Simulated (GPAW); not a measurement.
# ZrSiO4 (Zircon) (I4_1/amd) in GPAW: a series of runs

One crystal, ZrSiO4 (Zircon), is run at these levels: revTPSS+U, C09-vdW; tasks: electron localisation function, single point.

Everything below comes from runs of GPAW 26.7.0. Logs are shortened: lines on timing, memory, paths and dates and some standing lists are left out, and cuts for length are marked. The log counts tension as positive stress, the text compression.

### 1 Starting point

It takes space group I4_1/amd (No. 141, tetragonal). The conventional cell has a = 6.607 Å, b = 6.607 Å, c = 5.982 Å, α = 90.00°, β = 90.00°, γ = 90.00°. Zr (site symmetry -4m2) has 8 O at 2.13 to 2.27 Å as nearest neighbours. Si (site symmetry -4m2) has 4 O at 1.62 Å as nearest neighbours. O (site symmetry m) is surrounded by 1 Si at 1.62 Å.

### 2 Electron localisation function, revTPSS+U

run.py reads:

```python
from ase.dft.bandgap import bandgap
from ase.io import read, write
from ase.units import Bohr, GPa
from gpaw import GPAW, PW
from gpaw.elf import elf_from_dft_calculation

atoms = read('POSCAR')

calc = GPAW(mode=PW(800),
            xc='MGGA_X_REVTPSS+MGGA_C_REVTPSS',
            kpts={'size': (3, 3, 3), 'gamma': True},
            occupations={'name': 'improved-tetrahedron-method'},
            setups={'Zr': ':d,4.0'},
            nbands=69,
            eigensolver='davidson',
            maxiter=60,
            txt='gpaw.txt')
atoms.calc = calc
energy = atoms.get_potential_energy()
forces = atoms.get_forces()
stress = atoms.get_stress()
calc.write('gs.gpw')
write('result.traj', atoms)
print(f'Energy: {energy:.6f} eV')
print('Forces (eV/A):')
print(forces.round(4))
print('Stress (GPa):', (stress / GPa).round(3))
print('Fermi level:', round(calc.get_fermi_level(), 4), 'eV')
print(f'Gap: {bandgap(calc)[0]:.4f} eV, direct: {bandgap(calc, direct=True)[0]:.4f} eV')

# fields on the real-space grid
write('density.cube', atoms, data=calc.get_pseudo_density() * Bohr**3)
write('potential.cube', atoms, data=calc.get_electrostatic_potential())
write('elf.cube', atoms, data=elf_from_dft_calculation(calc).data)
```

POSCAR reads:

```
ZrSiO4
1.0
   -3.3035000000      3.3035000000      2.9910000000
    3.3035000000     -3.3035000000      2.9910000000
    3.3035000000      3.3035000000     -2.9910000000
Zr Si O
2 2 8
Direct
    0.0000000000      0.0000000000      0.0000000000
    0.7500000000      0.2500000000      0.5000000000
    0.5000000000      0.5000000000      0.0000000000
    0.2500000000      0.7500000000      0.5000000000
    0.6797000000      0.4958000000      0.8161000000
    0.2458000000      0.9297000000      0.3161000000
    0.6797000000      0.8636000000      0.1839000000
    0.6136000000      0.9297000000      0.6839000000
    0.0703000000      0.3864000000      0.3161000000
    0.5042000000      0.3203000000      0.1839000000
    0.0703000000      0.7542000000      0.6839000000
    0.1364000000      0.3203000000      0.8161000000
```

Potentials or basis: GPAW PAW data sets (gpaw-data 1.2.1), pw.

The run is started by

```
$ OMP_NUM_THREADS=1 python run.py
```

gpaw.txt:

```text
__  _  _
 | _ |_)|_||  |
 |__||  | ||/\| - 26.7.0

Input parameters:
  mode=PW(ecut=800.0),
  eigensolver=Davidson(niter=2),
  kpts=MonkhorstPack(size=(3, 3, 3), gamma=True),
  maxiter=60,
  nbands=69,
  occupations=Occupations(name='improved-tetrahedron-method'),
  setups={'Zr': ':d,4.0'},
  xc=XC(name='MGGA_X_REVTPSS+MGGA_C_REVTPSS')

Diagonalizing LCAO Hamiltonian
Converting LCAO to pw mode

           O
        SiZr   O O
               O
                Si
        Zr   O   O O

Atoms  # Å, Bohr magnetons
|    | symbol |         x |         y |         z |    initial magnetic moments |
|----|--------|-----------|-----------|-----------|-----------------------------|
|  0 |     Zr |  0.000000 |  0.000000 |  0.000000 | ( 0.0000,  0.0000,  0.0000) |
|  1 |     Zr | -0.000000 |  3.303500 |  1.495500 | ( 0.0000,  0.0000,  0.0000) |
|  2 |     Si |  0.000000 |  0.000000 |  2.991000 | ( 0.0000,  0.0000,  0.0000) |
|  3 |     Si |  3.303500 |  0.000000 |  1.495500 | ( 0.0000,  0.0000,  0.0000) |
|  4 |      O |  2.088473 |  3.303500 |  1.074965 | ( 0.0000,  0.0000,  0.0000) |
|  5 |      O |  3.303500 | -1.215027 |  2.570465 | ( 0.0000,  0.0000,  0.0000) |
|  6 |      O |  1.215027 |  0.000000 |  4.065965 | ( 0.0000,  0.0000,  0.0000) |
|  7 |      O |  3.303500 |  1.215027 |  2.570465 | ( 0.0000,  0.0000,  0.0000) |
|  8 |      O |  2.088473 | -0.000000 |  0.420535 | ( 0.0000,  0.0000,  0.0000) |
|  9 |      O |  0.000000 |  1.215027 |  1.916035 | ( 0.0000,  0.0000,  0.0000) |
| 10 |      O |  4.518527 |  0.000000 |  0.420535 | ( 0.0000,  0.0000,  0.0000) |
| 11 |      O |  3.303500 |  2.088473 | -1.074965 | ( 0.0000,  0.0000,  0.0000) |

Unit cell  # Å
| periodic |         x |         y |         z |  lengths |     angles |
|----------|-----------|-----------|-----------|----------|------------|
|      yes | -3.303500 |  3.303500 |  2.991000 | 5.547279 | 106.900981 |
|      yes |  3.303500 | -3.303500 |  2.991000 | 5.547279 | 106.900981 |
|      yes |  3.303500 |  3.303500 | -2.991000 | 5.547279 | 114.743887 |

Number of symmetries: 8
Symmetry operations  # r_c * U_cc + t_c -> r_c
|   | kind |            matrix            |
|---|------|------------------------------|
| 0 |  σ   |  1, 1, 1,  0, 0,-1,  0,-1, 0 |
| 1 |  E   |  1, 0, 0,  0, 1, 0,  0, 0, 1 |
| 2 |  C2  |  0, 1, 0,  1, 0, 0, -1,-1,-1 |
| 3 |  S4  |  0, 0, 1, -1,-1,-1,  0, 1, 0 |
| 4 |  σ   |  0, 0,-1,  1, 1, 1, -1, 0, 0 |
| 5 |  C2  |  0,-1, 0, -1, 0, 0,  0, 0,-1 |
| 6 |  C2  | -1, 0, 0,  0,-1, 0,  1, 1, 1 |
| 7 |  S4  | -1,-1,-1,  0, 0, 1,  1, 0, 0 |

BZ-sampling:
  Number of BZ points: 27
  Number of IBZ points: 6

  Monkhorst-Pack size: [3, 3, 3]
  Monkhorst-Pack shift: [0, 0, 0]

K-points  # in reciprocal-cell coordinates
|   |                                coordinates |     weight |
|---|--------------------------------------------|------------|
| 0 | (  0.00000000,   0.00000000,   0.00000000) | 0.03703704 |
| 1 | (  0.33333333,  -0.33333333,   0.00000000) | 0.14814815 |
| 2 | (  0.33333333,  -0.33333333,   0.33333333) | 0.14814815 |
| 3 | (  0.33333333,   0.00000000,   0.00000000) | 0.29629630 |
| 4 | (  0.33333333,   0.33333333,  -0.33333333) | 0.07407407 |
| 5 | (  0.33333333,   0.33333333,   0.33333333) | 0.29629630 |

Plane wave coefficients: 6718
Cutoff: 800.0 eV

Spin-components: 1 (collinear spins)
Bands:           69
Projectors:      62
Spin-degeneracy: 2
Datatype:        complex128

Parallelization:
  kpt:    1
  domain: 1
  band:   1

Density:
  Valence electrons: 80.0
  Components: 1
  Grid points: [40 40 40]
  Charge: 0.0  # |e|

Potential:
  Grid points: [40 40 40]

species:
  Zr:
    name:    Zirconium
    Z:       40.0
    valence: 12
    core:    28
    charge:  0.0  # [|e|]
    Hubbard: {U: 4.0,  # eV
              l: 2,
              scale: True}
    compensation charges:
      type: gauss
      rc: 0.40  # [Å]
      lmax: 2
    cutoffs:
      filter: 2.39  # [Å]
      core: 1.59  # [Å]
    projectors
    | kind |    occ | energy [eV] | rcut [Å] |
    |------|--------|-------------|----------|
    |   4s |  2.000 |     -54.478 |    1.323 |
    |   5s |  2.000 |      -4.438 |    1.323 |
    |   4p |  6.000 |     -32.467 |    1.334 |
    |   5p |  0.000 |      -1.470 |    1.334 |
    |   4d |  2.000 |      -3.600 |    1.244 |
    |    d |        |      23.611 |    1.244 |

    Using partial waves for Zr as LCAO basis

  Si:
    name:    Silicon
    Z:       14.0
    valence: 4
    core:    10
    charge:  0.0  # [|e|]
    compensation charges:
      type: gauss
      rc: 0.33  # [Å]
      lmax: 2
    cutoffs:
      filter: 1.86  # [Å]
      core: 2.06  # [Å]
    projectors
    | kind |    occ | energy [eV] | rcut [Å] |
    |------|--------|-------------|----------|
    |   3s |  2.000 |     -10.812 |    1.058 |
    |   3p |  2.000 |      -4.081 |    1.058 |
    |    s |        |      16.399 |    1.058 |
    |    p |        |      23.130 |    1.058 |
    |    d |        |       0.000 |    1.058 |

    Using partial waves for Si as LCAO basis

  O:
    name:    Oxygen
    Z:       8.0
    valence: 6
    core:    2
    charge:  0.0  # [|e|]
    compensation charges:
      type: gauss
      rc: 0.21  # [Å]
      lmax: 2
    cutoffs:
      filter: 1.17  # [Å]
      core: 0.83  # [Å]
    projectors
    | kind |    occ | energy [eV] | rcut [Å] |
    |------|--------|-------------|----------|
    |   2s |  2.000 |     -23.961 |    0.688 |
    |   2p |  4.000 |      -9.029 |    0.598 |
    |    s |        |       3.251 |    0.688 |
    |    p |        |      18.182 |    0.598 |
    |    d |        |       0.000 |    0.619 |

    Using partial waves for O as LCAO basis

Reference energy: -227886.649380  # eV

eigensolver:
  Davidson
  Converge bands: occupied
  niter=2

density mixing:
  MSR1-Mixer
  Pratt-step length: 0.05
  Maximum mixing coefficient: 0.75
  Old densities: 10
  SVD Regularization: 0.005
  Good broyden scale: 1.0
  Trust region scale: 1.0
  Backstep threshold: 4.0
  History deletion threshold: 6.0
  Fourier metric: weight=20.0, sigma=0.015

occupation numbers:
  TetrahedronMethod(rcell=[[-1.6482084699930733e-18, 0.15135462388375964, 0.16716817118020727], [0.15135462388375961, 0.0, 0.16716817118020727], [0.15135462388375964, 0.15135462388375964, 0.0]], size=[3, 3, 3], bz2ibzmap=[5, 5, 4, 5, 3, 3, 2, 1, 2, 5, 3, 3, 1, 0, 1, 3, 3, 5, 2, 1, 2, 3, 3, 5, 4, 5, 5], parallel_layout=<1x1x1>)

poisson solver:
  ecut: 6400.0  # eV

xc functional:
  name: MGGA_X_REVTPSS+MGGA_C_REVTPSS with 2 nearest neighbor stencil

convergence criteria:
- Maximum [total energy] change in last 3 cyles: 0.0005 eV / valence electron
- Maximum integral of absolute [dens]ity change: 0.0001 electrons / valence electron
- Maximum integral of absolute [eigenst]ate change: 4e-08 eV^2 / valence electron
maximum number of iterations: 60

SCF iterations
|iter     | |      energy | eigst |  dens |
|---------|-|-------------|-------|-------|
|iter:   1| | 1392.150696 | +4.19 |       |
|iter:   2| |   33.996961 | +2.07 | -0.31 |
|iter:   3| | -110.444198 | +1.01 | -0.92 |
|iter:   4| | -105.433985 | +0.12 | -0.68 |
|iter:   5| |  -92.539506 | +0.17 | -0.71 |
|iter:   6| | -112.439278 | -0.18 | -1.01 |
|iter:   7| |  -89.611190 | -0.71 | -0.68 |
|iter:   8| |  -89.376227 | -1.31 | -1.02 |
|iter:   9| |  -89.256180 | -1.83 | -1.37 |
|iter:  10| |  -89.315300 | -2.84 | -1.65 |
|iter:  11| |  -89.042053 | -1.73 | -1.65 |
|iter:  12| |  -89.062632 | -3.14 | -2.51 |
|iter:  13| |  -89.061717c| -3.75 | -2.67 |
|iter:  14| |  -89.061918c| -4.91 | -3.42 |
|iter:  15| |  -89.061930c| -6.04 | -3.92 |
|iter:  16| |  -89.061930c| -7.05 | -4.52c|
|iter:  17| |  -89.061930c| -7.96c| -4.85c|

Converged in 17 steps
Energy contributions relative to reference atoms: (reference = -227886.649380)

Energy contributions:
  Kinetic:         102.749007
  Coulomb:        -107.626315
  Zero:              2.013966
  External:          0.000000
  Xc:              -86.198588
  Entropy:           0.000000
  Spinorbit:         0.000000
  ----------------------------
  Free energy:     -89.061930
  Extrapolated:    -89.061930

dipole moment: (-3.478443, -34.813435, -4.587804)  # |e|*Ang

Fermi level: 8.998
Eigenvalues  # (at kpt = [0.000, 0.000, 0.000])
| band index |      eig [eV] | occ [0-2] |
|------------|---------------|-----------|
|          0 |       -43.769 |     2.000 |
|        ... |               |           |
|         32 |         4.704 |     2.000 |
|         33 |         4.704 |     2.000 |
|         34 |         4.730 |     2.000 |
|         35 |         4.818 |     2.000 |
|         36 |         4.905 |     2.000 |
|         37 |         4.905 |     2.000 |
[... 8 lines left out ...]
|         46 |        13.045 |     0.000 |
|         47 |        13.045 |     0.000 |
|        ... |               |           |
|         68 |        23.363 |     0.000 |

Gap: 5.932 eV
Transition (v -> c):
  (s=0, k=0, n=39, [0.00, 0.00, 0.00]) -> (s=0, k=1, n=40, [0.33, -0.33, 0.00])
Direct/indirect transitions are different
Direct gap: 6.298 eV
Transition at: (s=0, k=3, n=39, [0.33, 0.00, 0.00])

Forces  # eV/Ang
|        x |        y |        z |
|----------|----------|----------|
| -0.00000 |  0.00000 |  0.00000 |  # Zr   0
|  0.00000 |  0.00000 |  0.00000 |  # Zr   1
|  0.00000 |  0.00000 |  0.00000 |  # Si   2
|  0.00000 |  0.00000 | -0.00000 |  # Si   3
| -0.34665 | -0.00000 |  0.22096 |  # O    4
| -0.00000 | -0.34662 |  0.22106 |  # O    5
|  0.34665 |  0.00000 |  0.22096 |  # O    6
|  0.00000 |  0.34662 |  0.22106 |  # O    7
| -0.34662 | -0.00000 | -0.22106 |  # O    8
|  0.00000 |  0.34665 | -0.22096 |  # O    9
|  0.34662 |  0.00000 | -0.22106 |  # O   10
| -0.00000 | -0.34665 | -0.22096 |  # O   11

Stress tensor  # eV/Ang^3
|         x |         y |         z |
|-----------|-----------|-----------|
| -0.060068 | -0.000000 | -0.000000 |
| -0.000000 | -0.060068 |  0.000000 |
| -0.000000 |  0.000000 | -0.064182 |

# Writing to gs.gpw (mode='')
```

It took 5.4 min on 1 thread of Arm Neoverse V1, shared host; peak memory 0.49 GiB.

Results:

- Free energy: -89.0619 eV
- Pressure: 9.8 GPa
- Largest force: 0.411 eV/Å
- Band gap on the k mesh: 5.93 eV, indirect (least direct gap 6.30 eV)

Forces in eV/Å, atoms in the order of the input:
```
Zr   0.000  0.000  0.000
Zr   0.000  0.000  0.000
Si   0.000  0.000  0.000
Si   0.000  0.000  0.000
O   -0.347  0.000  0.221
O    0.000 -0.347  0.221
O    0.347  0.000  0.221
O    0.000  0.347  0.221
O   -0.347  0.000 -0.221
O    0.000  0.347 -0.221
O    0.347  0.000 -0.221
O    0.000 -0.347 -0.221
```

Stress tensor (GPa, compression positive):
```
 9.62  0.00  0.00
 0.00  9.62  0.00
 0.00  0.00 10.28
```

Caveat: the k mesh is coarse (spacing up to 0.47 Å⁻¹), so the values aren't converged; the PAW data sets were made with another functional, which shifts forces and pressure a little; an odd mesh through Γ misses points on the zone boundary, where band edges often lie.

### 3 Single point, C09-vdW, collinear spin, ferromagnetic start

run.py reads:

```python
from ase.dft.bandgap import bandgap
from ase.io import read, write
from ase.units import Bohr
from gpaw import GPAW, PW, setup_paths
from gpaw.elf import elf_from_dft_calculation

setup_paths.insert(0, '.')

atoms = read('POSCAR')
atoms.set_initial_magnetic_moments([0.5, 0.5, 0.0, 0.0, 0.0, 0.0, 0.0, 0.0, 0.0, 0.0, 0.0, 0.0])

calc = GPAW(mode=PW(800),
            xc={'name': 'C09-vdW', 'backend': 'libvdwxc'},
            kpts={'size': (3, 3, 3), 'gamma': True},
            occupations={'name': 'fermi-dirac', 'width': 0.05},
            setups={'O': 'jth', 'Si': 'jth', 'Zr': 'jth'},
            nbands=-29,
            convergence={'density': 1e-05, 'energy': 1e-05},
            maxiter=150,
            txt='gpaw.txt')
atoms.calc = calc
energy = atoms.get_potential_energy()
forces = atoms.get_forces()
calc.write('gs.gpw')
write('result.traj', atoms)
print(f'Energy: {energy:.6f} eV')
print('Forces (eV/A):')
print(forces.round(4))
print('Moments:', calc.get_magnetic_moments().round(3))
print('Fermi level:', round(calc.get_fermi_level(), 4), 'eV')
print(f'Gap: {bandgap(calc)[0]:.4f} eV, direct: {bandgap(calc, direct=True)[0]:.4f} eV')

# fields on the real-space grid
write('density.cube', atoms, data=calc.get_pseudo_density() * Bohr**3)
write('potential.cube', atoms, data=calc.get_electrostatic_potential())
write('spin.cube', atoms, data=(calc.get_pseudo_density(spin=0) - calc.get_pseudo_density(spin=1)) * Bohr**3)
write('elf.cube', atoms, data=elf_from_dft_calculation(calc).data)
```

POSCAR is that of step 2.

Potentials or basis: JTH PAW 2.0, PBE, pw.

The run is started by

```
$ OMP_NUM_THREADS=1 python run.py
```

It took 5.5 min on 1 thread of Arm Neoverse V1, shared host; peak memory 0.62 GiB.

It converged, with:

```yaml
Free_energy: 16.4510 eV
Largest_force: 0.258 eV/Å
Band_gap_on_the_k_mesh: 4.78 eV, indirect (least direct gap 4.95 eV)
Net_moment: 0.00 μB per cell
```

Forces on the atoms (eV/Å):
```
Zr   0.000  0.000  0.000
Zr   0.000  0.000  0.000
Si   0.000  0.000  0.000
Si   0.000  0.000  0.000
O   -0.212  0.000  0.146
O    0.000 -0.212  0.146
O    0.212  0.000  0.146
O    0.000  0.212  0.146
O   -0.212  0.000 -0.146
O    0.000  0.212 -0.146
O    0.212  0.000 -0.146
O    0.000 -0.212 -0.146
```

Levels at points of the mesh, in eV from the valence-band top:
Spin up:
| k point | band 38 | band 39 | band 40 | band 41 | band 42 | band 43 |
| --- | --- | --- | --- | --- | --- | --- |
| (0.00, 0.00, 0.00) | -0.54 | -0.54 | 0.00 | 4.95 | 5.32 | 5.42 |
Spin down:
| k point | band 36 | band 37 | band 38 | band 39 | band 40 | band 41 | band 42 | band 43 | band 44 | band 45 |
| --- | --- | --- | --- | --- | --- | --- | --- | --- | --- | --- |
| (0.00, 0.00, 0.00) | -0.65 | -0.56 | -0.54 | -0.54 | 0.00 | 4.95 | 5.32 | 5.42 | 5.42 | 6.26 |

Caveat: the k mesh is coarse (spacing up to 0.47 Å⁻¹), so the values aren't converged; the program truncates these outside data sets; the PAW data sets were made with another functional, which shifts forces and pressure a little; an odd mesh through Γ misses points on the zone boundary, where band edges often lie.

### 4 The reference run

An earlier run on the cell as given: functional PBE; potentials or basis GPAW PAW data sets (gpaw-data 1.2.1); cutoff 800 eV; basis pw; k mesh 6 × 6 × 6; occupations fermi-dirac, width 0.05 eV; no spin polarisation.

- Pressure: 7.7 GPa
- Largest force: 0.789 eV/Å
- Band gap on the k mesh: 4.73 eV, indirect (least direct gap 4.96 eV)

### 5 Summary

```csv
task,level,potentials or basis,spin,U,k mesh,smearing,U projector left unscaled,eigensolver,maxiter,convergence,data set,other keys,mesh quality,gap on the mesh (eV),pressure (GPa),largest force (eV/Å)
electron localisation function,revTPSS+U,"GPAW PAW data sets (gpaw-data 1.2.1), pw",off,Zr d U = 4 eV,3 × 3 × 3,improved-tetrahedron-method,no,davidson,60,default,-,"several, not listed",coarse,5.93,9.8,0.41
single point,C09-vdW,"JTH PAW 2.0, PBE, pw","collinear, ferromagnetic start",-,3 × 3 × 3,fermi-dirac 0.05 eV,-,-,150,-,"O jth, Si jth, Zr jth",-,coarse,4.78,-,0.26
single point,PBE,"GPAW PAW data sets (gpaw-data 1.2.1), pw",off,-,6 × 6 × 6,fermi-dirac 0.05 eV,-,-,150,-,-,-,not flagged,4.73,7.7,0.79
```

Alike in all rows: cell as given; cutoff (eV) 800.

Caveats: some runs use coarse meshes; the PAW data sets were made with another functional, which shifts forces and pressure a little (some runs); an odd mesh through Γ misses points on the zone boundary, where band edges often lie (some runs); the program truncates these outside data sets (some runs).

Absolute energies hang on the potentials; compare differences alone.
